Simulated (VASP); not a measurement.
A calculation with VASP 6.6.1 of ZnNi (native input, structure from a POSCAR):

INCAR

```
SYSTEM = ZnNi
  PREC = Accurate
  ENCUT = 520
  EDIFF = 1E-6
  ISMEAR = 0
  SIGMA = 0.1
  LREAL = .False.
  LASPH = .True.
  NELM = 150
  ALGO = Fast
  ISIF = 2
  LWAVE = .False.
  LCHARG = .False.
  ISPIN = 2
  MAGMOM = 0 1
  LORBIT = 11
  LMAXMIX = 4
  NBANDS = 22
```

The input KPOINTS:

```
regular mesh
0
Gamma
  10 10 8
  0 0 0
```

Contents of POSCAR:

```
ZnNi
2.7542
    0.999993069748      0.000000000000      0.000000000000
    0.000000000000      0.999993069748      0.000000000000
    0.000000000000      0.000000000000      1.166945029410
Zn Ni
1 1
Direct
    0.5000000000      0.5000000000      0.5000000000
    0.0000000000      0.0000000000      0.0000000000
```

Potentials or basis: VASP PAW LDA potentials, release 54 (Zn, Ni).

Launch:

```sh
$ cat potpaw_LDA.54/Zn/POTCAR potpaw_LDA.54/Ni/POTCAR > POTCAR
$ mpirun -np 1 vasp_std > vasp.out
```

**Question.** Write the same calculation in another form: ASE script, structure typed inline.

**Answer.** As run:

The input run.py:

```python
from ase import Atoms
from ase.calculators.vasp import Vasp
from ase.dft.bandgap import bandgap

atoms = Atoms(
    ['Zn', 'Ni'],
    cell=[[2.7541809127, 0.0, 0.0], [0.0, 2.7541809127, 0.0], [0.0, 0.0, 3.214]],
    scaled_positions=[[0.5, 0.5, 0.5], [0.0, 0.0, 0.0]],
    pbc=True,
)
atoms.set_initial_magnetic_moments([0.0, 1.0])
calc = Vasp(
    directory='calc',
    xc='lda',
    pp='LDA',
    setups='recommended',
    pp_version='54',
    prec='Accurate',
    encut=520,
    ediff=1e-07,
    ismear=0,
    sigma=0.1,
    lreal=False,
    lasph=True,
    nelm=100,
    algo='Fast',
    isif=2,
    lwave=False,
    lcharg=False,
    ispin=2,
    lorbit=11,
    lmaxmix=4,
    kpts=[10, 10, 8],
    gamma=True,
    nbands=22,
)
atoms.calc = calc

print('energy (eV):', atoms.get_potential_energy())
print('free energy (eV):', atoms.get_potential_energy(force_consistent=True))
print('forces (eV/A):')
print(atoms.get_forces())
print('stress (eV/A^3, Voigt):', atoms.get_stress())
print('Fermi level (eV):', calc.get_fermi_level())
print('moment (muB):', atoms.get_magnetic_moment())
print('site moments (muB):', atoms.get_magnetic_moments())
gap, top, bottom = bandgap(calc)
print('band gap (eV):', gap, 'from (spin, k, band)', top, 'to', bottom)
```

Potentials or basis: VASP PAW LDA potentials, release 54 (Zn, Ni).

Command:

```bash
$ python run.py
```

Both were run:

|  | native input, structure from a POSCAR | ASE script, structure typed inline |
| --- | --- | --- |
| Pressure | -14.1 GPa | -14.1 GPa |
| Band gap on the k mesh | none (metal or under the smearing width) | none (metal or under the smearing width) |
| Net moment | 0.00 μB per cell | 0.00 μB per cell |
| Valence electrons inside the program's atomic spheres | Zn 10.90; Ni 9.27 | Zn 10.90; Ni 9.27 |

Keys that steer only the numerical path or the files written may differ.

Time and hardware: of two timed runs behind this (LDA single point; inputs of 2 atoms), the shorter needed 50 s of wall time and the longer 61 s, on one MPI rank of Intel Xeon Platinum 8488C (Sapphire Rapids). The hosts were shared, so the times are rough.
